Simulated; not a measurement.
LDA, PBE, PBEsol and r²SCAN on LaZn

```
La Zn
1.0
     3.75000    0.00000    0.00000
     0.00000    3.75000    0.00000
     0.00000    0.00000    3.75000
La Zn
1 1
Direct
  0.50000 0.50000 0.50000
  0.00000 0.00000 0.00000
```

Atoms are numbered in the order listed.

The cell is COD entry 9008827, as deposited and not checked against the literature; nothing was relaxed.

Spin–orbit coupling is left out, though it moves levels of the heavy atoms by tenths of an eV or more.

One fixed cell is solved with several functionals by PAW with the default files, scalar-relativistically. A positive pressure means that the functional wants a larger cell.

The PAW files were made with PBE; their cores are remade for each functional.

Settings: a Γ-centred 9×9×9 k mesh, Fermi–Dirac smearing of 0.05 eV, cutoff 420 eV, no spin polarisation.

Cutoffs: PBE 420 eV, LDA 420 eV, PBEsol 420 eV, r²SCAN 500 eV.

```json
{"setting": "PBE", "P (GPa)": "0.65", "lowest level at Γ above −25 eV, from the valence-band top or, without a gap, the Fermi level (eV)": "-16.18"}
{"setting": "LDA", "P (GPa)": "-4.04", "lowest level at Γ above −25 eV, from the valence-band top or, without a gap, the Fermi level (eV)": "-16.13"}
{"setting": "PBEsol", "P (GPa)": "-2.21", "lowest level at Γ above −25 eV, from the valence-band top or, without a gap, the Fermi level (eV)": "-16.12"}
{"setting": "r²SCAN", "P (GPa)": "0.28", "lowest level at Γ above −25 eV, from the valence-band top or, without a gap, the Fermi level (eV)": "-16.97"}
```

Time and hardware: 4 timed runs behind this (inputs of 2 atoms) took 5 to 20 s of wall time each, on one thread of Intel Xeon Platinum 8259CL (Skylake/Cascade Lake), where recorded. Launch command of the longest: `dft run input.yaml --threads 1 --pin off --max-ram 2048MiB --backend cpu --events-out ev --progress --plain --runs-dir out`. Some hosts were shared with other jobs. The program was a development build.
